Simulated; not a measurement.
Set up this calculation, as the native input.

| Property | Result |
| --- | --- |
| Task | relaxation of cell and atoms |
| Functional | PBE |
| Potentials or basis | built-in PAW |
| Cutoff | 420 eV (not typed: the program's choice for these potentials) |
| k mesh | 8 × 8 × 8 |
| Occupations | fermi-dirac, width 0.05 eV |
| Spin | collinear spin, ferromagnetic start |
| Starting moments | [0.0, 1.0, 0.0, 0.0] μB |

The system is LuNiC2.

```
Lu Ni C
1.0
     3.44770    0.00000    0.00000
     0.00000    2.22836    2.95700
     0.00000   -2.22836    2.95700
Lu Ni C
1 1 2
Direct
  0.00000 0.99823 0.99823
  0.50000 0.38891 0.38891
  0.50000 0.54479 0.85307
  0.50000 0.85307 0.54479
```

The cell is a database's computed one.

The input as run:

input.yaml

```yaml
crystal:
  lattice:
    - [3.44770319, 0.0, 0.0]
    - [0.0, 2.22836484, 2.95699915]
    - [0.0, -2.22836484, 2.95699915]
  atoms:
    - { symbol: Lu, position: [0.0, 0.99823287, 0.99823287] }
    - { symbol: Ni, position: [0.5, 0.38890523, 0.38890523], spin: 1.0 }
    - { symbol: C, position: [0.5, 0.54479085, 0.85307206] }
    - { symbol: C, position: [0.5, 0.85307206, 0.54479085] }
hamiltonian:
  xc: pbe
  pseudopotentials: { kind: paw }
magnetization:
  spin_polarized: true
kpoints:
  mp_grid: { grid: [8, 8, 8] }
scf:
  occupations: { method: fermi_dirac, width: 0.05 }
output:
  forces: true
  stress: true
relax:
  f_tol: 0.01
  max_steps: 40
  cell: { stress_tol: 0.05 }
```

Potentials or basis: built-in PAW.

The run is started by

```sh
$ dft run input.yaml --threads 2 --pin off --max-ram 5632MiB --backend cpu --events-out ev --progress --plain --runs-dir out
```

Results of the run:

The relaxed volume is 11.63 Å³/atom. The relaxed cell is a = 3.480 Å, b = 3.729 Å, c = 3.729 Å, α = 74.05°, β = 90.00°, γ = 90.00° and the space group after relaxing (to 0.05 Å) is Amm2 (No. 38). The energy gained by relaxing is 3.5 meV/atom, the ionic steps are 9 and the pressure after relaxing is 0.0 GPa. The net moment is 0.00 μB per cell and the absolute moment is 0.00 μB per cell.

Caveat: the plane-wave basis is chosen anew once the cell has moved, so the energies of steps on either side of that aren't comparable; the starting moments weren't kept.

Wall time 2.8 min on 2 threads of AMD EPYC 7R13 Processor (Zen 3) (shared host), peak memory 0.65 GiB.
